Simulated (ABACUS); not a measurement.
**HfRu under changes of volume**

One of the cells (16.896 Å³/atom); the others are scaled copies at fixed shape and fractional positions:

```
Hf Ru
1.0
     3.23300    0.00000    0.00000
     0.00000    3.23300    0.00000
     0.00000    0.00000    3.23300
Hf Ru
1 1
Direct
  0.00000 0.00000 0.00000
  0.50000 0.50000 0.50000
```

* Program: ABACUS 3.10.1
* Functional: PBE
* Potentials or basis: PseudoDojo NC SR 0.4.1 PBE standard
* Cutoff: 1143 eV
* Density cutoff: 4572 eV
* Basis: plane waves
* k mesh: 8 × 8 × 8
* Occupations: fermi-dirac, width 0.05 eV
* Spin: no spin polarisation

```tsv
volume (Å³/atom)	energy over the lowest point (meV/atom)	pressure (GPa)
15.882	65.68	17.5
16.220	33.93	12.2
16.558	?	?
16.896	2.00	2.9
17.234	0.00	-1.1
17.572	6.08	-4.7
17.910	19.41	-7.9
```

Q: What does the run at 16.558 Å³/atom give?

A: Energy over the lowest point 13.00 meV/atom; pressure 7.4 GPa.

Worked out: A Birch-Murnaghan fit of order 3 (a polynomial in V^(-2/3)) to the other rows has its minimum at 17.15 Å³/atom with B0 = V·E''(V) = 200 GPa and B' = 4.0. It gives 13.03 meV/atom at 16.558 Å³/atom, against the run's 13.00, and -dE/dV = 7.5 GPa, against 7.4.

Energies are extrapolated to zero smearing.

Run times: 7 timed runs behind this (PBE equation of state; inputs of 2 atoms) took 3.1 to 3.6 s of wall time each (median 3.2 s), on 4 MPI ranks of AMD EPYC 9R45 (Zen 5). Launch command: `OMP_NUM_THREADS=1 mpirun -np 4 abacus > log`. The hosts were shared, so the times are rough.
